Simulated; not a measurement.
**Ni$_{3}$Ge: stationary points along a deformation path**

All numbers below come from an electronic-structure code, DFT PBE, scalar-relativistic, plane waves, PAW. Cutoff 420 eV, Γ-centred 14×14×14 k-points, Gaussian smearing of 0.15 eV. No spin polarisation. A magnetic state may lie lower. Energies are free energies at this smearing, counted from the undisturbed cell; pressure is positive in compression.

Zero of the scan (relaxed at this level; it needn't be the usual structure):

```xyz
4
Lattice="3.5779 0.0000 0.0000 0.0000 3.5779 0.0000 0.0000 0.0000 3.5779" Properties=species:S:1:pos:R:3 pbc="T T T"
Ni    1.7890    0.0000    1.7890
Ni    0.0000    1.7890    1.7890
Ni    1.7890    1.7890    0.0000
Ge    0.0000    0.0000    0.0000
```

At fixed volume and fractional coordinates, lengths along (0.577, 0.577, 0.577) are scaled against those across it; ρ is that ratio over its starting value. V = 11.451 Å³/atom. Δσ is the stress along the axis less the mean stress across it (compression positive).

```csv
ρ,ΔE (meV/atom),Δσ (GPa),space group
0.500,786.4,0.00,Im-3m
0.600,683.9,22.69,R-3m
0.710,439.5,37.02,R-3m
0.850,125.7,30.61,R-3m
0.930,26.0,14.92,R-3m
1.000,0.0,0.00,Pm-3m
1.080,30.0,-16.39,R-3m
1.200,169.6,-39.35,R-3m
1.410,611.9,-76.63,R-3m
1.700,1498.1,-124.58,R-3m
2.000,2745.8,-204.56,R-3m
```

Problem. How does the stress give the slope of the energy, and where is the energy stationary?

Solution. Along the path d ln(length) is 2/3 d ln ρ on the axis and −1/3 d ln ρ across it, so dE/d ln ρ = −(2/3) V Δσ: the energy falls with ρ where Δσ is positive. Δσ vanishes or changes sign at ρ = 0.500 (Im-3m, an end of the scan), at 786.4 meV/atom; at ρ = 1.000 (Pm-3m), a minimum at 0.0 meV/atom. Pairs of stationary points between two samples would go unseen, and could change a minimum read from distant neighbours into a maximum. At ρ = 0.500, 1.000 the cell is cubic, where symmetry alone makes the stress isotropic and the slope zero.

Problem. Which shear constant sets the curvature at ρ = 1?

Solution. For a cubic crystal E/V = (2/3) C (ln ρ)² with C = C44, so Δσ = −2C ln ρ. The parabola of Δσ against ln ρ through ρ = 0.930, 1 and 1.080 gives C ≈ 105 GPa with the ions clamped, rough because the steps are large.

In a metal these slopes depend on the k mesh and the smearing.

Cost: 11 runs of about 2 core-minutes in all, on Intel Xeon 6975P-C (Granite Rapids) (shared hosts).